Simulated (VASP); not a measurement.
A calculation with VASP 6.6.1 of LaBi (ASE script, structure typed inline):

Contents of run.py:

```python
from ase import Atoms
from ase.calculators.vasp import Vasp
from ase.dft.bandgap import bandgap

atoms = Atoms(
    ['Bi', 'La'],
    cell=[[0.0, 3.2825, 3.2825], [3.2825, 0.0, 3.2825], [3.2825, 3.2825, 0.0]],
    scaled_positions=[[0.5, 0.5, 0.5], [0.0, 0.0, 0.0]],
    pbc=True,
)
calc = Vasp(
    directory='calc',
    xc='rpbe',
    pp='PBE',
    setups='materialsproject',
    prec='Accurate',
    encut=520,
    ediff=1e-07,
    ismear=0,
    sigma=0.02,
    lreal=False,
    lasph=True,
    nelm=60,
    algo='Fast',
    isif=2,
    lwave=False,
    lcharg=False,
    kpts=[7, 7, 7],
    gamma=True,
)
atoms.calc = calc

print('energy (eV):', atoms.get_potential_energy())
print('free energy (eV):', atoms.get_potential_energy(force_consistent=True))
print('forces (eV/A):')
print(atoms.get_forces())
print('stress (eV/A^3, Voigt):', atoms.get_stress())
print('Fermi level (eV):', calc.get_fermi_level())
gap, top, bottom = bandgap(calc)
print('band gap (eV):', gap, 'from (spin, k, band)', top, 'to', bottom)
```

Potentials or basis: VASP PAW PBE potentials, release 64 (Bi_d, La).

Run with:

```bash
$ python run.py
```

Q: Write the same calculation in another form: native input, structure from a POSCAR.

A: As run:

The input INCAR:

```
PREC = Accurate
ENCUT = 520
EDIFF = 1E-7
ISMEAR = 0
SIGMA = 0.02
LREAL = F
LASPH = T
NELM = 60
ALGO = Normal
ISIF = 2
LWAVE = F
LCHARG = T
GGA = RP
LELF = T
LVHAR = T
```

Contents of KPOINTS:

```
Automatic mesh
0
Gamma
  7 7 7
```

File POSCAR:

```
LaBi
1.0
    0.0000000000      3.2825000000      3.2825000000
    3.2825000000      0.0000000000      3.2825000000
    3.2825000000      3.2825000000      0.0000000000
Bi La
1 1
Direct
    0.5000000000      0.5000000000      0.5000000000
    0.0000000000      0.0000000000      0.0000000000
```

Potentials or basis: VASP PAW PBE potentials, release 64 (Bi_d, La).

Launch:

```sh
$ cat potpaw_PBE.64/Bi_d/POTCAR potpaw_PBE.64/La/POTCAR > POTCAR
$ mpirun -np 1 vasp_std > vasp.out
```

Both were run:

|  | ASE script, structure typed inline | native input, structure from a POSCAR |
| --- | --- | --- |
| Pressure | 3.6 GPa | 3.6 GPa |
| Band gap on the k mesh | none (metal or under the smearing width) | none (metal or under the smearing width) |

Keys that steer only the numerical path or the files written may differ.

Caveat: the PAW data sets were made with another functional, which shifts forces and pressure a little; spin-orbit coupling is left out, which moves the levels of the heavy elements.

Time and hardware: of two timed runs behind this (RPBE single point; inputs of 2 atoms), the shorter needed 26 s of wall time and the longer 90 s, on one MPI rank of Intel Xeon Platinum 8488C (Sapphire Rapids). The hosts were shared with other jobs, which can slow a run.
